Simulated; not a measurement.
# Sr₄Al₆WO₁₆: Coordination and ¹⁷O quadrupole coupling

Cell: a computed structure from the Materials Project (it need not be an observed phase), atoms as given.

```cif
data_Sr4Al6WO16
_symmetry_space_group_name_H-M 'I-43m'
_symmetry_Int_Tables_number 217
_cell_length_a 9.5125
_cell_length_b 9.5125
_cell_length_c 9.5125
_cell_angle_alpha 90.000
_cell_angle_beta 90.000
_cell_angle_gamma 90.000
loop_
_atom_site_label
_atom_site_type_symbol
_atom_site_symmetry_multiplicity
_atom_site_Wyckoff_symbol
_atom_site_fract_x
_atom_site_fract_y
_atom_site_fract_z
Sr Sr 8 c 0.7463 0.2537 0.2537
Al Al 12 d 0.5000 0.2500 0.0000
W W 2 a 0.0000 0.0000 0.0000
O12 O 24 g 0.5020 0.8419 0.1581
O23 O 8 c 0.3923 0.3923 0.3923
```

One atom of each set is listed; the run and its k-mesh use a cell of 27 atoms with edges of 8.24, 8.24, 8.24 Å.

The numbers come from a DFT calculation (r2SCAN, plane waves and PAW, scalar-relativistic, 500 eV cutoff, Γ-centred 3×3×3 k-points, Fermi–Dirac smearing 0.02 eV).

Q(¹⁷O) = -25.58 mb.

**Question.** Order the O environments from the weakest to the strongest quadrupole coupling.
A. O23: 1 W at 1.78 Å; also 1 Sr at 2.40 Å
B. O12: 2 Al at 1.74 Å, angle 150°; also 2 Sr at 2.67–2.69 Å

**Answer.** A (0.550 MHz, η = 0.00), B (1.41 MHz, η = 0.54).

An axis of threefold or higher order runs through O23, so V_zz lies along it and η is zero. At O12 V_zz runs parallel to the line that joins its two neighbours (within 1°). Like point charges on the first shell alone (each adding as 1/d³) would give the same order.

Without spin–orbit coupling the gradients at and beside W can be off by some per cent, at some sites by more.

Time and hardware: the run behind this (27 atoms in its input) took 83 s of wall time on one thread of Arm Neoverse V1. The command was `dft run input.yaml --threads 1 --pin off --max-ram 2560MiB --backend cpu --events-out ev --progress --plain --runs-dir out`. The host was shared with other jobs. The program was a development build.
